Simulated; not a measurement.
# HgPd: settings compared

The command:

```bash
dft run input.yaml --threads 1 --pin off --max-ram 2560MiB --backend cpu --events-out ev --progress --plain --runs-dir out
```

Input:

```yaml
crystal:
  lattice:
    - [4.33328849, 0.0, 0.0]
    - [0.0, 4.33328849, 0.0]
    - [0.0, 0.0, 3.73360586]
  atoms:
    - { symbol: Hg, position: [0.0, 0.0, 0.0] }
    - { symbol: Pd, position: [0.0, 0.5, 0.5] }
    - { symbol: Pd, position: [0.5, 0.0, 0.5] }
    - { symbol: Hg, position: [0.5, 0.5, 0.0] }
  symmetry: { tolerance: 0.0003 }
kpoints:
  mp_grid: { grid: [4, 4, 5], shift: [0, 0, 0] }
magnetization:
  spin_polarized: false
scf:
  occupations: { method: gaussian, width: 0.0952 }
hamiltonian:
  pseudopotentials: { kind: paw }
  xc: pbe
basis:
  ecutwfc: 420
output:
  forces: true
  stress: true
  eigenvalues: true
  write_density: true
  write_potential: true
  elf: true
  volumetric_format: npy
```

Origin of the cell: a database entry, scaled a little.

Output of this run (shortened):

```
Pseudopotentials: kind: paw
Pseudopotential: Hg, paw, valence charge 20, recommended cutoff 420 eV (normal), Hg.paw
Pseudopotential: Pd, paw, valence charge 18, recommended cutoff 420 eV (normal), Pd.paw
Functional definition: PBE
  exchange = pbe_x(kappa = kappa, mu = beta*pi^2/3)
  correlation = pbe_c(beta = beta)
Crystal: 4 atoms, lattice volume = 70.107 Å³
Basis set: ecut = 420 eV, 1373 PW (Γ), exchange–correlation on 60×60×50 points (8 copies of the dense FFT grid, shifted against one another)
Bands: 46, of which v1, the nominal top of the filled ones, is band 38 counted from 1 (37 counted from 0)
Symmetry: 32 space group operations
Space group: P4/mmm (ITA 123), of the structure as read, at distance tolerance 1.2e-3 Å
k-points: 18 of 80
[… 4 lines left out …]
Initial density: superposition of atomic densities (neutral atoms: chi_scale 0, normalization atom), corrected by the library's trained network
Functional: x = pbe(κ = 0.804, μ = 0.219515), c = pbe(β = 0.066725)
SCF iter   1: F=—  HF=-41573.379963 eV  Δρ=4.03e-3  dr2=4.33e-3  defer=10
SCF iter   2: F=—  HF=-41573.380874 eV  Δρ=2.07e-3  dr2=1.22e-3  defer=12
SCF iter   3: F=—  HF=-41573.380714 eV  Δρ=1.79e-4  dr2=1.96e-5  defer=12
SCF iter   4: F=—  HF=-41573.380737 eV  Δρ=4.31e-5  dr2=2.23e-6  defer=12
SCF iter   5: F=—  HF=-41573.380737 eV  Δρ=1.56e-5  dr2=1.63e-7  defer=12
SCF iter   6: F=-41573.380737 eV  HF=-41573.380737 eV  Δρ=4.25e-6  dr2=1.13e-8
SCF 1 converged in 6 iterations: F = -41573.380737 eV  dr2 = 1.13e-8
SCF converged after 6 iterations
Free energy (F): -41573.380737 eV
Harris-Foulkes:  -41573.380737 eV  (|F-HF|=3.88e-9)
Internal energy: -41573.377928 eV  (E = F + TS)
E sigma→0 (E₀):  -41573.379332 eV
Entropy (-TS):   -0.002809 eV (-0.702 meV/atom)
Fermi energy:    18.653812 eV
--- Per-component energies (eV) ---
  E_band       = -935.005736
  E_kinetic    = 2238.072897
  E_local      = -8030.222246  (includes V_loc(G=0)·N_el)
  E_nonlocal   = 580.386935
  E_hartree    = 3383.872693
  E_xc         = -779.613128
  E_vxc        = -949.931347  (∫ρ·V_xc dr)
  E_paw        = -27389.697403  (= ΣΔE_a)
  E_vpaw       = -1541.064502  (= ΣTr[D̂ρ^β])
  E_aug_tail   = 0.002321  (compensation charges beyond the density's cutoff)
  E_ewald      = -11576.179996
  E_smearing   = -0.002809  (= −TS)
  Σ components = -41573.380737   (vs F -41573.380737, Δ=0.00e0)
--- Forces (eV/Å), atoms counted from 1 ---
  atom   1  Hg    -0.000000     0.000000     0.000000
  atom   2  Pd     0.000000    -0.000000     0.000000
  atom   3  Pd     0.000000     0.000000     0.000000
  atom   4  Hg     0.000000     0.000000     0.000000
  max |Σ_I F_I| component: 0.0 eV/Å
--- Stress (GPa, compression-positive) ---
        3.248025      -0.000000       0.000000
        0.000000       3.248025       0.000000
        0.000000       0.000000       3.710823
  P = ⅓ Tr σ = 3.4023 GPa (34.023 kbar)
```

The same input was run again with these changes:

1. `basis.ecutrho_ratio` default → 9; `scf.mixing.preconditioner` default → local_kerker
2. `scf.initial_density.chi_scale` default → 0.1; `hamiltonian.dispersion` default → d3bjatm
3. `scf.mixing.preconditioner` default → kerker
4. `kpoints.mp_grid.grid` [4, 4, 5] → [5, 5, 6]; `scf.n_extra_bands` default → 32; `basis.ecutwfc` 420 → "700 eV"

```tsv
run	end	SCF iterations	P (GPa)	max force component (eV/Å)	gap on mesh (eV)	moment (μB)	ΔE(σ→0) (meV/atom)
base	converged	6	3.40	0.000	none	–	0
1	converged	6	3.40	0.000	none	–	0.01
2	converged	8	-0.85	0.000	none	–	–
3	converged	7	3.40	0.000	none	–	0.00
4	converged	6	3.52	0.000	none	–	15.22
```

Energies are compared only where functional, datasets, charge and starting cell are the same.

Caveats of the base run: no spin-orbit coupling, though heavy elements are present; the k mesh is coarse if the cell is a metal.

The base run took 3.8 s on 1 thread of Intel(R) Xeon(R) Platinum 8259CL CPU @ 2.50GHz (Skylake/Cascade Lake), on a shared host, peak memory 0.47 GiB, from the program's own first density.
